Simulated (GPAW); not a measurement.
Here is a GPAW 26.7.0 calculation.

File run.py:

```python
from ase import Atoms
from ase.dft.bandgap import bandgap
from ase.io import write
from ase.units import GPa
from gpaw import GPAW, PW, setup_paths

setup_paths.insert(0, '.')

atoms = Atoms(['Au', 'Au', 'Mn', 'Mn'],
              cell=[[6.37745, 0.0, 0.0],
                    [0.0, 3.188725, 0.0],
                    [0.0, 0.0, 3.309863]],
              scaled_positions=[[0.0, 0.0, 0.0],
                                [0.5, 0.0, 0.0],
                                [0.25, 0.5, 0.5],
                                [0.75, 0.5, 0.5]],
              pbc=True)
atoms.set_initial_magnetic_moments([0.0, 0.0, 4.0, 4.0])

calc = GPAW(mode=PW(600),
            xc='PBEsol',
            kpts={'size': (3, 6, 6), 'gamma': True},
            occupations={'name': 'fermi-dirac', 'width': 0.05},
            nbands=47,
            convergence={'density': 1e-05, 'energy': 1e-05},
            maxiter=150,
            txt='gpaw.txt')
atoms.calc = calc
energy = atoms.get_potential_energy()
forces = atoms.get_forces()
stress = atoms.get_stress()
calc.write('gs.gpw')
write('result.traj', atoms)
print(f'Energy: {energy:.6f} eV')
print('Forces (eV/A):')
print(forces.round(4))
print('Stress (GPa):', (stress / GPa).round(3))
print('Moments:', calc.get_magnetic_moments().round(3))
print('Fermi level:', round(calc.get_fermi_level(), 4), 'eV')
print(f'Gap: {bandgap(calc)[0]:.4f} eV, direct: {bandgap(calc, direct=True)[0]:.4f} eV')
```

Potentials or basis: PAW data sets generated in the run's folder for this functional, pw.

The run is started by

```sh
$ gpaw-setup -f PBEsol Au Mn
$ OMP_NUM_THREADS=1 python run.py
```

Question: What does it give for the site moments?

Answer: Au +0.08; Mn +3.80 μB.

Question: What does it give for the pressure?

Answer: -6.8 GPa.

Question: Estimate the net moment.

Answer: 8.23 μB per cell.

Stress tensor (GPa, compression positive):
```
-7.15  0.00  0.00
 0.00 -7.15  0.00
 0.00  0.00 -6.13
```

Caveat: with these Cu and Au data sets, volumes or pressures lay over 1.5 % or 2 GPa off other programs in two to four cells of ten. The run has no spin-orbit coupling, so splittings on Au are missing.

The PBEsol single point behind this (4 atoms in its input) took 76 s of wall time on one thread of Intel Xeon 6975P-C (Granite Rapids). The host was shared with other jobs.
